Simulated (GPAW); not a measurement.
# TlBr (Pm-3m) in GPAW: equation of state with LDA

Aim: the equation of state of TlBr with LDA.

Program: GPAW 26.7.0. These are calculated values, not measurements. Logs are shortened: lines on timing, memory, paths and dates and some standing lists are left out, and cuts for length are marked. The log counts tension as positive stress, the text compression.

## (1) The structure

The structure is cubic, space group Pm-3m (No. 221). The conventional cell has a = 3.980 Å, b = 3.980 Å, c = 3.980 Å, α = 90.00°, β = 90.00°, γ = 90.00°. Around Tl (site symmetry m-3m) lie 8 Br at 3.45 Å. Around Br (site symmetry m-3m) lie 8 Tl at 3.45 Å.

## (2) Equation of state, LDA

run.py

```python
from ase import Atoms
from ase.eos import EquationOfState
from ase.io import Trajectory
from ase.units import GPa
from gpaw import GPAW, PW

atoms = Atoms(['Tl', 'Br'],
              cell=[[3.98, 0.0, 0.0],
                    [0.0, 3.98, 0.0],
                    [0.0, 0.0, 3.98]],
              scaled_positions=[[0.0, 0.0, 0.0],
                                [0.5, 0.5, 0.5]],
              pbc=True)

traj = Trajectory('eos.traj', 'w')
volumes, energies = [], []
for x in [0.94, 0.96, 0.98, 1.0, 1.02, 1.04, 1.06]:
    a = atoms.copy()
    a.set_cell(atoms.cell * x**(1 / 3), scale_atoms=True)
    calc = GPAW(mode=PW(600),
                xc='LDA',
                kpts={'size': (7, 7, 7), 'gamma': True},
                occupations={'name': 'fermi-dirac', 'width': 0.05},
                nbands=19,
                convergence={'density': 1e-05, 'energy': 1e-05},
                maxiter=150,
                txt=f'eos-{x:.2f}.txt')
    a.calc = calc
    energies.append(a.get_potential_energy(force_consistent=True))
    volumes.append(a.get_volume())
    p = -a.get_stress()[:3].mean() / GPa
    calc.write(f'eos-{x:.2f}.gpw')
    traj.write(a)
    print(f'{x:.2f} {volumes[-1]:10.4f} A^3 {energies[-1]:14.6f} eV {p:9.3f} GPa', flush=True)

v0, e0, B = EquationOfState(volumes, energies, eos='birchmurnaghan').fit()
print(f'V0 = {v0:.4f} A^3, E0 = {e0:.6f} eV, B0 = {B / GPa:.2f} GPa')
```

Potentials or basis: the program's PAW data sets (release 1.2.1) made for this functional, pw.

Started as:

```console
$ OMP_NUM_THREADS=1 python run.py
```

What it wrote:

```text
__  _  _
 | _ |_)|_||  |
 |__||  | ||/\| - 26.7.0

Input parameters:
  mode=PW(ecut=600.0),
  convergence={'density': 1e-05, 'energy': 1e-05},
  kpts=MonkhorstPack(size=(7, 7, 7), gamma=True),
  maxiter=150,
  nbands=19,
  occupations=Occupations(name='fermi-dirac', width=0.05),
  xc=XC(name='LDA')

Diagonalizing LCAO Hamiltonian
Converting LCAO to pw mode
   .---------.
  /|         |
 * |         |
 | |   Br    |
 | |         |
 | .---------.
 |/         /
 Tl--------*

Atoms  # Å, Bohr magnetons
|   | symbol |        x |        y |        z |    initial magnetic moments |
|---|--------|----------|----------|----------|-----------------------------|
| 0 |     Tl | 0.000000 | 0.000000 | 0.000000 | ( 0.0000,  0.0000,  0.0000) |
| 1 |     Br | 1.949376 | 1.949376 | 1.949376 | ( 0.0000,  0.0000,  0.0000) |

Unit cell  # Å
| periodic |        x |        y |        z |  lengths |    angles |
|----------|----------|----------|----------|----------|-----------|
|      yes | 3.898753 | 0.000000 | 0.000000 | 3.898753 | 90.000000 |
|      yes | 0.000000 | 3.898753 | 0.000000 | 3.898753 | 90.000000 |
|      yes | 0.000000 | 0.000000 | 3.898753 | 3.898753 | 90.000000 |

Number of symmetries: 48
Symmetry operations  # r_c * U_cc + t_c -> r_c
|    | kind |            matrix            |
|----|------|------------------------------|
|  0 |  E   |  1, 0, 0,  0, 1, 0,  0, 0, 1 |
|  1 |  σ   |  1, 0, 0,  0, 1, 0,  0, 0,-1 |
|  2 |  σ   |  1, 0, 0,  0, 0, 1,  0, 1, 0 |
|  3 |  C4  |  1, 0, 0,  0, 0, 1,  0,-1, 0 |
|  4 |  C4  |  1, 0, 0,  0, 0,-1,  0, 1, 0 |
|  5 |  σ   |  1, 0, 0,  0, 0,-1,  0,-1, 0 |
|  6 |  σ   |  1, 0, 0,  0,-1, 0,  0, 0, 1 |
|  7 |  C2  |  1, 0, 0,  0,-1, 0,  0, 0,-1 |
|  8 |  σ   |  0, 1, 0,  1, 0, 0,  0, 0, 1 |
|  9 |  C2  |  0, 1, 0,  1, 0, 0,  0, 0,-1 |
| 10 |  C3  |  0, 1, 0,  0, 0, 1,  1, 0, 0 |
| 11 |  S6  |  0, 1, 0,  0, 0, 1, -1, 0, 0 |
| 12 |  S6  |  0, 1, 0,  0, 0,-1,  1, 0, 0 |
| 13 |  C3  |  0, 1, 0,  0, 0,-1, -1, 0, 0 |
| 14 |  C4  |  0, 1, 0, -1, 0, 0,  0, 0, 1 |
| 15 |  S4  |  0, 1, 0, -1, 0, 0,  0, 0,-1 |
| 16 |  C3  |  0, 0, 1,  1, 0, 0,  0, 1, 0 |
| 17 |  S6  |  0, 0, 1,  1, 0, 0,  0,-1, 0 |
| 18 |  σ   |  0, 0, 1,  0, 1, 0,  1, 0, 0 |
| 19 |  C4  |  0, 0, 1,  0, 1, 0, -1, 0, 0 |
| 20 |  C2  |  0, 0, 1,  0,-1, 0,  1, 0, 0 |
| 21 |  S4  |  0, 0, 1,  0,-1, 0, -1, 0, 0 |
| 22 |  S6  |  0, 0, 1, -1, 0, 0,  0, 1, 0 |
| 23 |  C3  |  0, 0, 1, -1, 0, 0,  0,-1, 0 |
| 24 |  S6  |  0, 0,-1,  1, 0, 0,  0, 1, 0 |
| 25 |  C3  |  0, 0,-1,  1, 0, 0,  0,-1, 0 |
| 26 |  C4  |  0, 0,-1,  0, 1, 0,  1, 0, 0 |
| 27 |  σ   |  0, 0,-1,  0, 1, 0, -1, 0, 0 |
| 28 |  S4  |  0, 0,-1,  0,-1, 0,  1, 0, 0 |
| 29 |  C2  |  0, 0,-1,  0,-1, 0, -1, 0, 0 |
| 30 |  C3  |  0, 0,-1, -1, 0, 0,  0, 1, 0 |
| 31 |  S6  |  0, 0,-1, -1, 0, 0,  0,-1, 0 |
| 32 |  C4  |  0,-1, 0,  1, 0, 0,  0, 0, 1 |
| 33 |  S4  |  0,-1, 0,  1, 0, 0,  0, 0,-1 |
| 34 |  S6  |  0,-1, 0,  0, 0, 1,  1, 0, 0 |
| 35 |  C3  |  0,-1, 0,  0, 0, 1, -1, 0, 0 |
| 36 |  C3  |  0,-1, 0,  0, 0,-1,  1, 0, 0 |
| 37 |  S6  |  0,-1, 0,  0, 0,-1, -1, 0, 0 |
| 38 |  σ   |  0,-1, 0, -1, 0, 0,  0, 0, 1 |
| 39 |  C2  |  0,-1, 0, -1, 0, 0,  0, 0,-1 |
| 40 |  σ   | -1, 0, 0,  0, 1, 0,  0, 0, 1 |
| 41 |  C2  | -1, 0, 0,  0, 1, 0,  0, 0,-1 |
| 42 |  C2  | -1, 0, 0,  0, 0, 1,  0, 1, 0 |
| 43 |  S4  | -1, 0, 0,  0, 0, 1,  0,-1, 0 |
| 44 |  S4  | -1, 0, 0,  0, 0,-1,  0, 1, 0 |
| 45 |  C2  | -1, 0, 0,  0, 0,-1,  0,-1, 0 |
| 46 |  C2  | -1, 0, 0,  0,-1, 0,  0, 0, 1 |
| 47 |  i   | -1, 0, 0,  0,-1, 0,  0, 0,-1 |

BZ-sampling:
  Number of BZ points: 343
  Number of IBZ points: 20

  Monkhorst-Pack size: [7, 7, 7]
  Monkhorst-Pack shift: [0, 0, 0]

K-points  # in reciprocal-cell coordinates
|     |                                coordinates |     weight |
|-----|--------------------------------------------|------------|
|   0 | (  0.00000000,   0.00000000,   0.00000000) | 0.00291545 |
|   1 | (  0.14285714,   0.00000000,   0.00000000) | 0.01749271 |
|   2 | (  0.14285714,   0.14285714,   0.00000000) | 0.03498542 |
|   3 | (  0.14285714,   0.14285714,   0.14285714) | 0.02332362 |
|   4 | (  0.28571429,   0.00000000,   0.00000000) | 0.01749271 |
|   5 | (  0.28571429,   0.14285714,   0.00000000) | 0.06997085 |
|   6 | (  0.28571429,   0.14285714,   0.14285714) | 0.06997085 |
|   7 | (  0.28571429,   0.28571429,   0.00000000) | 0.03498542 |
|   8 | (  0.28571429,   0.28571429,   0.14285714) | 0.06997085 |
|   9 | (  0.28571429,   0.28571429,   0.28571429) | 0.02332362 |
| ... |                                            |            |
|  19 | (  0.42857143,   0.42857143,   0.42857143) | 0.02332362 |

Plane wave coefficients: 1991
Cutoff: 600.0 eV

Spin-components: 1 (collinear spins)
Bands:           19
Projectors:      11
Spin-degeneracy: 2
Datatype:        complex128

Parallelization:
  kpt:    1
  domain: 1
  band:   1

Density:
  Valence electrons: 20.0
  Components: 1
  Grid points: [24 24 24]
  Charge: 0.0  # |e|

Potential:
  Grid points: [24 24 24]

species:
  Tl:
    name:    Thallium
    Z:       81.0
    valence: 13
    core:    68
    charge:  0.0  # [|e|]
    compensation charges:
      type: gauss
      rc: 0.38  # [Å]
      lmax: 2
    cutoffs:
      filter: 2.11  # [Å]
      core: 2.55  # [Å]
    projectors
    | kind |    occ | energy [eV] | rcut [Å] |
    |------|--------|-------------|----------|
    |   6s |  2.000 |      -9.777 |    1.212 |
    |   6p |  1.000 |      -2.584 |    1.270 |
    |   5d | 10.000 |     -15.654 |    1.191 |
    |    s |        |      17.435 |    1.212 |
    |    p |        |      24.627 |    1.270 |
    |    d |        |      11.557 |    1.191 |

    Using partial waves for Tl as LCAO basis

  Br:
    name:    Bromine
    Z:       35.0
    valence: 7
    core:    28
    charge:  0.0  # [|e|]
    compensation charges:
      type: gauss
      rc: 0.35  # [Å]
      lmax: 2
    cutoffs:
      filter: 1.98  # [Å]
      core: 2.38  # [Å]
    projectors
    | kind |    occ | energy [eV] | rcut [Å] |
    |------|--------|-------------|----------|
    |   4s |  2.000 |     -20.306 |    1.111 |
    |   4p |  5.000 |      -8.003 |    1.111 |
    |    s |        |       6.906 |    1.111 |
    |    p |        |      19.208 |    1.111 |
    |    d |        |       0.000 |    1.111 |

    Using partial waves for Br as LCAO basis

Reference energy: -620560.381906  # eV

eigensolver:
  PPCG
  Converge bands: occupied
  niter=2

density mixing:
  MSR1-Mixer
  Pratt-step length: 0.05
  Maximum mixing coefficient: 0.75
  Old densities: 10
  SVD Regularization: 0.005
  Good broyden scale: 1.0
  Trust region scale: 1.0
  Backstep threshold: 4.0
  History deletion threshold: 6.0
  Fourier metric: weight=20.0, sigma=0.015

occupation numbers:
  Fermi-Dirac:
    width: 0.0500  # eV

poisson solver:
  ecut: 4800.0  # eV

xc functional:
  name: None

convergence criteria:
[... 6 lines left out ...]
|iter     | |      energy | eigst |  dens |
|---------|-|-------------|-------|-------|
|iter:   1| |   -7.004345 | -0.80 |       |
|iter:   2| |   -6.965557 | -2.86 | -1.42 |
|iter:   3| |   -6.818039 | -2.39 | -1.46 |
|iter:   4| |   -6.816324 | -4.48 | -2.03 |
|iter:   5| |   -6.816133 | -5.12 | -2.48 |
|iter:   6| |   -6.816139c| -6.31 | -3.39 |
|iter:   7| |   -6.816140c| -7.07 | -3.88 |
|iter:   8| |   -6.816140c| -7.76c| -4.87 |
|iter:   9| |   -6.816140c| -8.33c| -5.54c|

Converged in 9 steps
Energy contributions relative to reference atoms: (reference = -620560.381906)

Energy contributions:
  Kinetic:           9.565076
  Coulomb:         -10.055602
  Zero:              0.035477
  External:          0.000000
  Xc:               -6.361092
  Entropy:          -0.000000
  Spinorbit:         0.000000
  ----------------------------
  Free energy:      -6.816140
  Extrapolated:     -6.816140

dipole moment: (-16.213033, -16.213033, -16.213033)  # |e|*Ang

Fermi level: 4.350
Eigenvalues  # (at kpt = [0.000, 0.000, 0.000])
| band index |      eig [eV] | occ [0-2] |
|------------|---------------|-----------|
|          0 |       -10.609 |     2.000 |
|        ... |               |           |
|          2 |        -6.633 |     2.000 |
|          3 |        -6.421 |     2.000 |
|          4 |        -6.421 |     2.000 |
|          5 |        -6.421 |     2.000 |
|          6 |        -1.372 |     2.000 |
|          7 |         1.961 |     2.000 |
[... 9 lines left out ...]
|         17 |        17.083 |     0.000 |
|         18 |        17.083 |     0.000 |

Gap: 2.024 eV
Transition (v -> c):
  (s=0, k=10, n=9, [0.43, 0.00, 0.00]) -> (s=0, k=10, n=10, [0.43, 0.00, 0.00])
No difference between direct/indirect transitions

Stress tensor  # eV/Ang^3
|        x |        y |        z |
|----------|----------|----------|
| 0.009097 | 0.000000 | 0.000000 |
| 0.000000 | 0.009097 | 0.000000 |
| 0.000000 | 0.000000 | 0.009097 |

# Writing to eos-0.94.gpw (mode='')
```

eos-0.96.txt:

```text
SCF iterations
|iter     | |      energy | eigst |  dens |
|---------|-|-------------|-------|-------|
|iter:   1| |   -7.002338 | -0.83 |       |
|iter:   2| |   -6.961049 | -2.88 | -1.41 |
|iter:   3| |   -6.804763 | -2.36 | -1.45 |
|iter:   4| |   -6.802876 | -4.44 | -2.02 |
|iter:   5| |   -6.802660 | -5.09 | -2.46 |
|iter:   6| |   -6.802666 | -6.32 | -3.36 |
|iter:   7| |   -6.802667c| -7.07 | -3.85 |
[... 44 lines left out ...]
Gap: 2.050 eV
Transition (v -> c):
  (s=0, k=10, n=9, [0.43, 0.00, 0.00]) -> (s=0, k=10, n=10, [0.43, 0.00, 0.00])
No difference between direct/indirect transitions

Stress tensor  # eV/Ang^3
|        x |        y |        z |
|----------|----------|----------|
| 0.012324 | 0.000000 | 0.000000 |
| 0.000000 | 0.012324 | 0.000000 |
| 0.000000 | 0.000000 | 0.012324 |

# Writing to eos-0.96.gpw (mode='')
```

Wall time 72 s (1 thread of Arm Neoverse V2, shared host); peak memory 0.23 GiB.

What came out:

```yaml
Equilibrium_volume: "28.23 Å³/atom (rough: see the caveat)"
Bulk_modulus: 34 GPa (rough)
```

Energy against volume, from the lowest point:
| volume (Å³/atom) | energy (meV/atom) |
| --- | --- |
| 29.631 | 0.00 |
| 30.262 | 6.74 |
| 30.892 | 15.37 |
| 31.522 | 25.66 |
| 32.153 | 37.38 |
| 32.783 | 50.34 |
| 33.414 | 64.36 |

Caveat: the minimum lies near or beyond the end of the volumes run. Spin-orbit coupling is left out, which matters for the levels of Tl.
